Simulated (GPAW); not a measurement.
Runs of GPAW 26.7.0 on ScF3. Symmetry: Pm-3m, No. 221, cubic system. Conventional cell: a = 4.012 Å, b = 4.012 Å, c = 4.012 Å, α = 90.00°, β = 90.00°, γ = 90.00°. Sc (site symmetry m-3m) is surrounded by 6 F at 2.01 Å. Around F (site symmetry 4/mmm) lie 2 Sc at 2.01 Å. 

| task | level | potentials or basis | U | cell | k mesh | cutoff (eV) | kernel | eta | response ecut | maxiter | response k mesh | other keys | gap on the mesh (eV) | pressure (GPa) |
| --- | --- | --- | --- | --- | --- | --- | --- | --- | --- | --- | --- | --- | --- | --- |
| optical spectrum | PBEsol+U | PAW data sets generated in the run's folder for this functional, pw | Sc d U = 6.2 eV | volume scaled by 1.04 | 5 × 5 × 5 | 600 | LR0.1 | 0.5 eV | 50 eV | 80 | 13 × 13 × 13 | several, not listed | 7.65 | - |
| single point | PBEsol+U | PAW data sets generated in the run's folder for this functional, pw | Sc d U = 6.2 eV | volume scaled by 1.04 | 5 × 5 × 5 | 600 | - | - | - | 80 | - | - | 7.65 | 2.7 |
| band structure | LDA | the program's PAW data sets (release 1.2.1) made for this functional, pw | - | as given | 6 × 6 × 6 | 800 | - | - | - | 150 | - | - | (b) | (a) |
| electron localisation function | r2SCAN | GPAW PAW data sets (gpaw-data 1.2.1), pw | - | as given | 7 × 7 × 7 | 800 | - | - | - | 150 | - | - | 7.09 | -0.2 |

Alike in all rows: no spin polarisation; smearing fermi-dirac 0.05 eV.

Task: Fill in the values left out.

Result: (a) -4.8; (b) 6.20.

Caveats: an odd mesh through Γ misses points on the zone boundary, where band edges often lie (some runs); the long-wavelength limit can be off by several per cent where d states take part (some runs); response on these states lacks terms of the Hamiltonian (some runs); independent-particle spectra lack excitons (some runs); the cutoff is short for stress and forces, so pressures can be off by a GPa or more (some runs); the PAW data sets were made with another functional, which shifts forces and pressure a little (some runs).

Runs at the PBE level aren't shown here.

Time and hardware: 4 timed runs behind this (inputs of 4 atoms) took 11 s to 3.2 min of wall time each, on one thread of various Intel Xeon processors. Of these: PBEsol+U single point, 11 s; LDA band structure, 2.5 min. This isn't a like-for-like benchmark. The hosts were shared, so the times are rough.
